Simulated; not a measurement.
**Tert-butanol (C₄H₁₀O): geometry optimisation**

Aim: relax tert-butanol (C₄H₁₀O) from a cheap starting geometry, and look at its orbitals and charge.

The runs use an electronic-structure code, Gaussian basis; RKS PBE0-D4/def2-TZVP.

Levels to be run: relaxation at PBE0-D4/def2-TZVP; a single point in def2-TZVPP for the fields.

## 1. Starting geometry

15 atoms, charge 0, spin multiplicity 1.

Atoms are counted from 1 here; the program's logs count them from 0.

Bond lengths: C1–C2 1.534 Å, C1–H6 1.088 Å, C1–H7 1.090 Å, C1–H8 1.087 Å, C2–C3 1.528 Å, C2–C4 1.534 Å, C2–O5 1.420 Å, C3–H9 1.087 Å, C3–H10 1.086 Å, C3–H11 1.086 Å, C4–H12 1.087 Å, C4–H13 1.088 Å, C4–H14 1.089 Å, O5–H15 0.964 Å. Angles: C2–C1–H6 109.9°, C2–C1–H7 110.6°, C2–C1–H8 110.4°, H6–C1–H7 108.5°, H6–C1–H8 108.8°, H7–C1–H8 108.5°, C1–C2–C3 110.4°, C1–C2–C4 110.0°, C1–C2–O5 110.0°, C3–C2–C4 110.4°, C3–C2–O5 105.9°, C4–C2–O5 110.0°, C2–C3–H9 109.7°, C2–C3–H10 109.7°, C2–C3–H11 110.5°, H9–C3–H10 108.3°, H9–C3–H11 109.3°, H10–C3–H11 109.3° and more.

Coordinates:

```xyz
15

C    -1.2603    0.4879    0.5136
C     0.1418    0.2082   -0.0420
C     1.0373   -0.3851    1.0452
C     0.0504   -0.7462   -1.2394
O     0.7606    1.4248   -0.4351
H    -1.1980    1.2003    1.3332
H    -1.9035    0.9057   -0.2604
H    -1.7130   -0.4297    0.8797
H     1.1177    0.3131    1.8738
H     2.0329   -0.5569    0.6456
H     0.6277   -1.3247    1.4048
H    -0.3675   -1.7008   -0.9320
H     1.0411   -0.9133   -1.6558
H    -0.5847   -0.3241   -2.0173
H     0.2176    1.8407   -1.1139
```

The start is a GFN2-xTB geometry.

## 2. Geometry optimisation, PBE0-D4/def2-TZVP

in.yaml reads:

```yaml
crystal:
  periodic: [false, false, false]
  atoms:
    - {symbol: C, position_ang: [-1.260270, 0.487900, 0.513640]}
    - {symbol: C, position_ang: [0.141760, 0.208190, -0.041990]}
    - {symbol: C, position_ang: [1.037290, -0.385130, 1.045180]}
    - {symbol: C, position_ang: [0.050400, -0.746160, -1.239390]}
    - {symbol: O, position_ang: [0.760570, 1.424820, -0.435140]}
    - {symbol: H, position_ang: [-1.198030, 1.200250, 1.333160]}
    - {symbol: H, position_ang: [-1.903470, 0.905730, -0.260350]}
    - {symbol: H, position_ang: [-1.713050, -0.429680, 0.879690]}
    - {symbol: H, position_ang: [1.117710, 0.313150, 1.873750]}
    - {symbol: H, position_ang: [2.032910, -0.556870, 0.645640]}
    - {symbol: H, position_ang: [0.627730, -1.324680, 1.404840]}
    - {symbol: H, position_ang: [-0.367530, -1.700830, -0.932040]}
    - {symbol: H, position_ang: [1.041100, -0.913280, -1.655770]}
    - {symbol: H, position_ang: [-0.584730, -0.324150, -2.017270]}
    - {symbol: H, position_ang: [0.217610, 1.840740, -1.113940]}
basis:
  gaussian: {orbitals: def2-TZVP}
hamiltonian: {xc: pbe0, dispersion: d4}
relax: {f_tol: 0.005, max_steps: 150}
```

Run with:

```
dft run in.yaml --threads 2 --pin off --events-out ev --progress --plain --max-ram 32768MiB --backend cuda --devices 0, --max-vram 18GiB
```

Further steps of the session: Orbitals, density and potential.

Before running them: what should the planned runs give, taken together? Wanted: point group; shift from the start; total energy; dispersion term; dipole moment; HOMO, LUMO.

**Answer**, as computed:

| quantity | value |
| --- | --- |
| point group | Cs |
| steps | 5 |
| shift from the start (rms) | 0.016 Å |
| total energy | -6353.7258 eV |
| dispersion term | -231 meV |
| dipole moment | 1.54 D |
| HOMO, LUMO | -7.74, 0.83 eV |

In words: The atoms moved 0.016 Å (rms) from the start; the bond that changed most is C2–C4, from 1.534 to 1.523 Å. No vibrations were run, so it is not proven to be a minimum. The largest Mulliken charge, -0.44 e, sits on O5. The HOMO lies mostly on O5 60 %; C1, C2, C4 about 8 % each and the LUMO on H15 23 %; H7, H14 about 11 % each.

**Sources of the measured values.**

NIST CCCBDB Release 22 (SRD 101), experimental dipoles reports, for the gas of C4H10O: dipole moment 1.74 D.
